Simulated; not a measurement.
## GaP: changes ranked by their effect on the gap on the k mesh

```
CELL_PARAMETERS angstrom
0.00000 2.72525 2.72525
2.72525 0.00000 2.72525
2.72525 2.72525 0.00000
ATOMIC_POSITIONS crystal
Ga 0.00000 0.00000 0.00000
P 0.75000 0.75000 0.75000
```

Atom numbers follow the list: Ga1, P2.

The cell is COD entry 9008846, as deposited and not checked against the literature; nothing was relaxed.

These are results of DFT, PBE, all-electron LAPW, scalar-relativistic, not measurements.

The runs use a Γ-centred 10×10×10 k mesh, Fermi–Dirac smearing of 0.05 eV, basis error target 0.5 meV/atom, no spin polarisation.

Semilocal functionals give too small gaps.

In this reference run the gap on the k mesh is 1.61 eV. Each change below is made alone, on the same k mesh, with fractional coordinates held unless an atom is moved; x, y and z are the Cartesian axes.

Order the changes by the shift of the gap on the k mesh, most negative first.
A. equal xy, yz and zx engineering shear strains of -3 %
B. equal xy, yz and zx engineering shear strains of +1 %
C. volume scaled by 1.02
D. functional r2scan
E. volume scaled by 0.94
F. z strained by -4 % at fixed volume

F (-0.57 eV), A (-0.36 eV), E (-0.11 eV), B (-0.02 eV), C (+0.01 eV), D (+0.25 eV).

Time and hardware: 7 timed runs behind this (inputs of 2 atoms) took 13 to 34 s of wall time each (median 25 s), on one thread of various Arm Neoverse and Intel Xeon processors (where recorded). Some hosts were shared with other jobs. The program was a development build.
